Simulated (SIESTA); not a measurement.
# HgS (F-43m) in SIESTA: notebook, part 2 of 2

SIESTA 5.4.2. The steps go on from the part before.

### 4 Single point, PBE, non-collinear spin, zero start, spin-orbit coupling, 24.55 Å³/atom

HgS.fdf

```
SystemName                      Metacinnabar
SystemLabel                     HgS
NumberOfSpecies                 2
NumberOfAtoms                   2
%block ChemicalSpeciesLabel
  1  80 Hg
  2  16 S
%endblock ChemicalSpeciesLabel

LatticeConstant                 1.0 Ang
%block LatticeVectors
     0.0000000000     2.9062128311     2.9062128311
     2.9062128311     0.0000000000     2.9062128311
     2.9062128311     2.9062128311     0.0000000000
%endblock LatticeVectors
AtomicCoordinatesFormat         Fractional
%block AtomicCoordinatesAndAtomicSpecies
     0.0000000000     0.0000000000     0.0000000000  1  Hg
     0.7500000000     0.7500000000     0.7500000000  2  S
%endblock AtomicCoordinatesAndAtomicSpecies

%block kgrid.MonkhorstPack
    6   0   0  0.0
    0   6   0  0.0
    0   0   6  0.0
%endblock kgrid.MonkhorstPack
XC.Functional                   GGA
XC.Authors                      PBE
PAO.BasisSize                   DZP
PAO.EnergyShift                 0.003 Ry
Mesh.Cutoff                     800 Ry
Spin                            spin-orbit
%block DM.InitSpin
    1   0.000     0.00     0.00
    2   0.000     0.00     0.00
%endblock DM.InitSpin
WriteOrbMom                     true
OccupationFunction              FD
ElectronicTemperature           0.05 eV
MaxSCFIterations                120
SCF.MustConverge                false
SCF.Mixer.Method                Pulay
SCF.Mixer.Weight                0.25
SCF.Mixer.History               8
SCF.DM.Tolerance                5.0e-05
SCF.H.Tolerance                 1.0e-03 eV
WriteForces                     true
Charge.Mulliken                 end
%block PAO.Basis
  Hg 5
  n=5 0 2
    2.588 0.000
  n=6 0 2
    5.726 0.000
  n=5 1 2
    3.057 0.000
  n=6 1 1
    5.726
  n=5 2 2
    4.977 0.000
%endblock PAO.Basis
```

The run is started by

```console
$ siesta < HgS.fdf > HgS.out 2>&1
```

Results (log left out):

| Item | Value |
| --- | --- |
| Free energy | -4838.1167 eV |
| Pressure | 6.1 GPa |
| Band gap on the k mesh | 0.08 eV, direct |
| Net moment | 0.00 μB per cell |

Caveat: short orbitals over semicore shells can move pressures by several GPa; the valence orbitals were made in a potential fitted to the semicore shell under them, which widens gaps by tenths of an eV or more; the basis of atomic orbitals isn't converged, which shifts pressures, moduli and gaps.

### 5 Single point, PBE, non-collinear spin, zero start, spin-orbit coupling, 25.05 Å³/atom

HgS.fdf: that of step 4 with these lines changed.

```diff
@@ -11,5 +11,5 @@
 %block LatticeVectors
-     0.0000000000     2.9062128311     2.9062128311
-     2.9062128311     0.0000000000     2.9062128311
-     2.9062128311     2.9062128311     0.0000000000
+     0.0000000000     2.9258500000     2.9258500000
+     2.9258500000     0.0000000000     2.9258500000
+     2.9258500000     2.9258500000     0.0000000000
 %endblock LatticeVectors
```

The run is started by

```console
$ siesta HgS.fdf > HgS.out 2>&1
```

Results (log left out):

| Quantity | Value |
| --- | --- |
| Free energy | -4838.1493 eV |
| Pressure | 4.4 GPa |
| Band gap on the k mesh | 0.07 eV, direct |
| Net moment | 0.00 μB per cell |

Caveat: short orbitals over semicore shells can move pressures by several GPa; the valence orbitals were made in a potential fitted to the semicore shell under them, which widens gaps by tenths of an eV or more; the basis of atomic orbitals isn't converged, which shifts pressures, moduli and gaps.

### 6 Single point, PBE, non-collinear spin, zero start, spin-orbit coupling, 25.55 Å³/atom

HgS.fdf: that of step 5 with these lines changed.

```diff
@@ -11,5 +11,5 @@
 %block LatticeVectors
-     0.0000000000     2.9258500000     2.9258500000
-     2.9258500000     0.0000000000     2.9258500000
-     2.9258500000     2.9258500000     0.0000000000
+     0.0000000000     2.9452270548     2.9452270548
+     2.9452270548     0.0000000000     2.9452270548
+     2.9452270548     2.9452270548     0.0000000000
 %endblock LatticeVectors
```

Potentials or basis: PseudoDojo 0.4 standard (PBE files, fully relativistic), DZP (energy shift 0.003 Ry; two zetas on semicore shells).

The run is started by

```console
$ siesta < HgS.fdf > HgS.out 2>&1
```

Results (log left out):

- Free energy: -4838.1726 eV
- Pressure: 3.0 GPa
- Band gap on the k mesh: 0.07 eV, direct
- Net moment: 0.00 μB per cell

Caveat: short orbitals over semicore shells can move pressures by several GPa; the valence orbitals were made in a potential fitted to the semicore shell under them, which widens gaps by tenths of an eV or more; the basis of atomic orbitals isn't converged, which shifts pressures, moduli and gaps.

### 7 Single point, PBE, non-collinear spin, zero start, spin-orbit coupling, 26.05 Å³/atom

HgS.fdf: that of step 6 with these lines changed.

```diff
@@ -11,5 +11,5 @@
 %block LatticeVectors
-     0.0000000000     2.9452270548     2.9452270548
-     2.9452270548     0.0000000000     2.9452270548
-     2.9452270548     2.9452270548     0.0000000000
+     0.0000000000     2.9643524417     2.9643524417
+     2.9643524417     0.0000000000     2.9643524417
+     2.9643524417     2.9643524417     0.0000000000
 %endblock LatticeVectors
```

The run is started by

```console
$ siesta < HgS.fdf > HgS.out 2>&1
```

Results (log left out):

| Item | Value |
| --- | --- |
| Free energy | -4838.1870 eV |
| Pressure | 1.6 GPa |
| Band gap on the k mesh | none (metal or under the smearing width) |
| Net moment | 0.00 μB per cell |

Caveat: short orbitals over semicore shells can move pressures by several GPa; the valence orbitals were made in a potential fitted to the semicore shell under them, which widens gaps by tenths of an eV or more; the basis of atomic orbitals isn't converged, which shifts pressures, moduli and gaps.

### 8 Single point, PBE, non-collinear spin, zero start, spin-orbit coupling, 26.55 Å³/atom

HgS.fdf: that of step 7 with these lines changed.

```diff
@@ -11,5 +11,5 @@
 %block LatticeVectors
-     0.0000000000     2.9643524417     2.9643524417
-     2.9643524417     0.0000000000     2.9643524417
-     2.9643524417     2.9643524417     0.0000000000
+     0.0000000000     2.9832341765     2.9832341765
+     2.9832341765     0.0000000000     2.9832341765
+     2.9832341765     2.9832341765     0.0000000000
 %endblock LatticeVectors
```

The run is started by

```console
$ siesta < HgS.fdf > HgS.out 2>&1
```

Hardware: 1 thread of Arm Neoverse V1, shared host.

The run converged. Its results:

| Item | Value |
| --- | --- |
| Free energy | -4838.1936 eV |
| Pressure | 0.5 GPa |
| Band gap on the k mesh | none (metal or under the smearing width) |
| Net moment | 0.00 μB per cell |

Caveat: short orbitals over semicore shells can move pressures by several GPa; the valence orbitals were made in a potential fitted to the semicore shell under them, which widens gaps by tenths of an eV or more; the basis of atomic orbitals isn't converged, which shifts pressures, moduli and gaps.

### 9 Equation of state, PBE, non-collinear spin, zero start, spin-orbit coupling

Potentials or basis: PseudoDojo 0.4 standard (PBE files, fully relativistic), DZP (energy shift 0.003 Ry; two zetas on semicore shells).

This step only gathers the single runs of the series.

What came out:

| Property | Result |
| --- | --- |
| Equilibrium volume | 26.76 Å³/atom (rough: see the caveat) |
| Bulk modulus | 58 GPa (rough) |

Energy against volume, from the lowest point:
```csv
volume (Å³/atom),energy (meV/atom)
23.544,87.82
24.045,60.19
24.546,38.44
25.047,22.13
25.548,10.51
26.049,3.27
26.550,0.00
```

Caveat: the minimum lies near or beyond the end of the volumes run; short orbitals over semicore shells can move pressures by several GPa; the valence orbitals were made in a potential fitted to the semicore shell under them, which widens gaps by tenths of an eV or more; the basis of atomic orbitals isn't converged, which shifts pressures, moduli and gaps.

### 10 Band structure, PBE

run.py

```python
from ase import Atoms
from ase.calculators.siesta import Siesta
from ase.units import Ry, GPa

atoms = Atoms(
    ['Hg', 'S'],
    cell=[
        [0.0, 2.92585, 2.92585],
        [2.92585, 0.0, 2.92585],
        [2.92585, 2.92585, 0.0],
    ],
    scaled_positions=[
        [0.0, 0.0, 0.0],
        [0.75, 0.75, 0.75],
    ],
    pbc=True,
)

fdf = {
    'SCFMustConverge': False,
    'OccupationFunction': 'FD',
    'ElectronicTemperature': '0.05 eV',
    'MaxSCFIterations': '120',
    'SCF.Mixer.Method': 'Pulay',
    'SCF.Mixer.Weight': '0.25',
    'SCF.Mixer.History': '8',
    'SCF.DM.Tolerance': '5.0e-05',
    'SCF.H.Tolerance': '1.0e-03 eV',
    'WriteForces': 'true',
    'Charge.Mulliken': 'end',
    'BandLinesScale': 'ReciprocalLatticeVectors',
    'BandLines': ['  1    0.000000   0.000000   0.000000  \\Gamma', ' 12    0.500000   0.000000   0.500000  X', '  6    0.500000   0.250000   0.750000  W', '  4    0.375000   0.375000   0.750000  K', ' 13    0.000000   0.000000   0.000000  \\Gamma', ' 11    0.500000   0.500000   0.500000  L', '  8    0.625000   0.250000   0.625000  U', '  4    0.500000   0.250000   0.750000  W', '  9    0.500000   0.500000   0.500000  L', '  8    0.375000   0.375000   0.750000  K', '  1    0.625000   0.250000   0.625000  U', '  4    0.500000   0.000000   0.500000  X'],
    'PAO.Basis': ['Hg.1 5', 'n=5 0 2', '  2.588 0.000', 'n=6 0 2', '  5.715 0.000', 'n=5 1 2', '  3.064 0.000', 'n=6 1 1', '  5.715', 'n=5 2 2', '  4.977 0.000'],
}
calc = Siesta(
    label="HgS",
    command="siesta < PREFIX.fdf > PREFIX.out",
    pseudo_path="pseudos",
    pseudo_qualifier="",
    xc=('GGA', 'PBE'),
    basis_set="DZP",
    mesh_cutoff=800 * Ry,
    energy_shift=0.003 * Ry,
    kpts=[8, 8, 8],
    spin="non-polarized",
    fdf_arguments=fdf,
)
atoms.calc = calc

print(f"energy = {atoms.get_potential_energy():.6f} eV")
free = atoms.get_potential_energy(force_consistent=True)
print(f"free energy = {free:.6f} eV")
print("forces (eV/A):")
print(atoms.get_forces(apply_constraint=False).round(6))
print("stress (GPa, Voigt order, tension positive):", (atoms.get_stress() / GPa).round(4))
```

Potentials or basis: PseudoDojo 0.4 standard (PBE files), DZP (energy shift 0.003 Ry; two zetas on semicore shells).

The run is started by

```console
$ python run.py
```

It converged, with:

| Item | Value |
| --- | --- |
| Free energy | -4833.1590 eV |
| Pressure | 5.1 GPa |
| Band gap on the k mesh | none (metal or under the smearing width) |

Levels at the corners of the path, in eV from the Fermi level:
| point | band 9 | band 10 | band 11 | band 12 | band 13 | band 14 | band 15 | band 16 | band 17 | band 18 |
| --- | --- | --- | --- | --- | --- | --- | --- | --- | --- | --- |
| Γ | -6.58 | -6.58 | -0.22 | -0.06 | -0.06 | -0.06 | 6.17 | 6.17 | 6.17 | 11.98 |
| X | -6.43 | -6.10 | -4.80 | -2.37 | -2.37 | 3.62 | 3.91 | 9.26 | 10.76 | 10.76 |
| W | -6.64 | -5.78 | -5.03 | -2.85 | -2.42 | 4.28 | 6.06 | 7.45 | 8.58 | 10.93 |
| K | -6.50 | -5.88 | -5.02 | -2.94 | -1.93 | 3.75 | 5.36 | 9.03 | 9.12 | 10.08 |
| Γ | -6.58 | -6.58 | -0.22 | -0.06 | -0.06 | -0.06 | 6.17 | 6.17 | 6.17 | 11.98 |
| L | -6.51 | -6.13 | -5.48 | -1.02 | -1.02 | 2.01 | 7.05 | 7.05 | 7.94 | 13.09 |
| U | -6.50 | -5.88 | -5.02 | -2.94 | -1.93 | 3.75 | 5.36 | 9.03 | 9.12 | 10.08 |
| W | -6.64 | -5.78 | -5.03 | -2.85 | -2.42 | 4.28 | 6.06 | 7.45 | 8.58 | 10.93 |
| L | -6.51 | -6.13 | -5.48 | -1.02 | -1.02 | 2.01 | 7.05 | 7.05 | 7.94 | 13.09 |
| K | -6.50 | -5.88 | -5.02 | -2.94 | -1.93 | 3.75 | 5.36 | 9.03 | 9.12 | 10.08 |
| U | -6.50 | -5.88 | -5.02 | -2.94 | -1.93 | 3.75 | 5.36 | 9.03 | 9.12 | 10.08 |
| X | -6.43 | -6.10 | -4.80 | -2.37 | -2.37 | 3.62 | 3.91 | 9.26 | 10.76 | 10.76 |

Caveat: short orbitals over semicore shells can move pressures by several GPa; the valence orbitals were made in a potential fitted to the semicore shell under them, which widens gaps by tenths of an eV or more; spin-orbit coupling is left out, which moves the levels of the heavy elements; the basis of atomic orbitals isn't converged, which shifts pressures, moduli and gaps.
